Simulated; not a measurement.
Crystal: LaMnO3.

```
La Mn O
1.0
     2.75040    1.58794    4.42533
    -2.75040    1.58794    4.42533
     0.00000   -3.17589    4.42533
La Mn O
2 2 6
Cartesian
  0.0000 0.0000 3.3190
  0.0000 0.0000 9.9570
  0.0000 0.0000 6.6380
  0.0000 0.0000 0.0000
  -1.2193 1.0641 5.5317
  1.5311 0.5239 5.5317
  -0.3119 -1.5879 5.5317
  1.2193 -1.0641 7.7443
  -1.5311 -0.5239 7.7443
  0.3119 1.5879 7.7443
```

Base run:

- Program: an electronic-structure code
- Functional: PBE
- Potentials or basis: built-in PAW
- Cutoff: 420 eV (not typed: the program's choice for these potentials)
- k mesh: 6 × 6 × 6
- Occupations: gaussian, width 0.011 eV
- Spin: collinear spin, ferromagnetic start
- Starting moments: [0.0, 0.0, 4.0, 4.0, 0.0, 0.0, 0.0, 0.0, 0.0, 0.0] μB

Its results: band gap on the k mesh none (metal or under the smearing width); pressure 7.8 GPa; net moment 7.76 μB per cell; site moments La +0.02; Mn +3.13; O +0.07 μB; largest force 0.090 eV/Å.

Question: The run is repeated on the same cell with these changes: occupations from gaussian, width 0.011 eV to fermi-dirac, width 0.05 eV. What comes out?

Answer: Band gap on the k mesh none (metal or under the smearing width); pressure 7.0 GPa; net moment 7.53 μB per cell; site moments La +0.02; Mn +3.05; O +0.06 μB; largest force 0.063 eV/Å.

Caveats: semilocal functionals often make such compounds metallic where correlation or magnetic order opens a gap, which also shifts bond lengths; only a ferromagnetic start was run, and an antiferromagnetic order may lie lower in energy; spin-orbit coupling is left out, which moves the levels of the heavy elements (some runs).

Wall-clock times with 10 atoms in the input: PBE single point, 3.4 s; PBE band structure, 7.4 s. They ran on 4 threads of AMD EPYC 9R45 (Zen 5). Launch command: `dft run input.yaml --threads 4 --pin off --max-ram 11264MiB --backend cpu --events-out ev --progress --plain --runs-dir out`. Each time covers all that its run computed. The hosts were shared, so the times are rough. The program was a development build.
